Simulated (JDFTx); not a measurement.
Set up this calculation in JDFTx 1.7.0 (patched build), as the native input.

- Task: single point
- Functional: PBEsol
- Potentials or basis: PseudoDojo-SR-PBEsol-0.4.1-standard with smoothed tails
- Cutoff: 1116 eV
- Density cutoff: 8925 eV
- k mesh: 10 × 10 × 10
- Occupations: fermi-dirac, width 0.05 eV
- Spin: no spin polarisation
- Local potential set to -Z/r beyond: 6 bohr
- Bands: 17
- Density cutoff over wavefunction cutoff: 8
- Max SCF steps: 100
- SCF threshold on the energy: 1e-09 Ha
- Solver of the electrons: scf
- Further solve for the empty bands: yes

The system is NbAl3.

```xyz
4
Lattice="-1.9170 1.9170 4.2925 1.9170 -1.9170 4.2925 1.9170 1.9170 -4.2925" Properties=species:S:1:pos:R:3 pbc="T T T"
Nb    0.0000    0.0000    0.0000
Al    1.9170    0.0000    2.1462
Al    0.0000    1.9170    2.1462
Al    0.0000    0.0000    4.2925
```

The cell comes from a database or a generator and needn't be the stable form of this composition.

The input as run:

NbAl3.in

```
lattice \
   -3.6225727095     3.6225727095     3.6225727095 \
    3.6225727095    -3.6225727095     3.6225727095 \
    8.1115555720     8.1115555720    -8.1115555720
coords-type Lattice
ion Nb     0.0000000000     0.0000000000     0.0000000000 1
ion Al     0.2500000000     0.7500000000     0.5000000000 1
ion Al     0.7500000000     0.2500000000     0.5000000000 1
ion Al     0.5000000000     0.5000000000     0.0000000000 1

ion-species pseudo/Nb.upf
ion-species pseudo/Al.upf
elec-cutoff 41 328
elec-ex-corr gga-PBEsol
kpoint-folding 10 10 10
elec-smearing Fermi 0.0018374661
elec-n-bands 17
electronic-SCF nIterations 100 energyDiffThreshold 1e-09
electronic-minimize nIterations 30 energyDiffThreshold 1e-7
converge-empty-states yes
forces-output-coords Cartesian

dump-name run.$VAR
dump End Ecomponents EigStats BandEigs Kpoints Forces Stress ElecDensity Dtot KEdensity
```

Potentials or basis: PseudoDojo-SR-PBEsol-0.4.1-standard with smoothed tails.

Command:

```bash
$ jdftx -c 1 -i NbAl3.in -o NbAl3.out
```

It gave:

| Item | Value |
| --- | --- |
| Pressure | -1.1 GPa |
| Band gap on the k mesh | none (metal or under the smearing width) |

Caveat: the empty levels aren't tightly converged.

Wall time 15 min on 1 thread of Arm Neoverse V1, with other jobs on the host, peak memory 0.85 GiB.
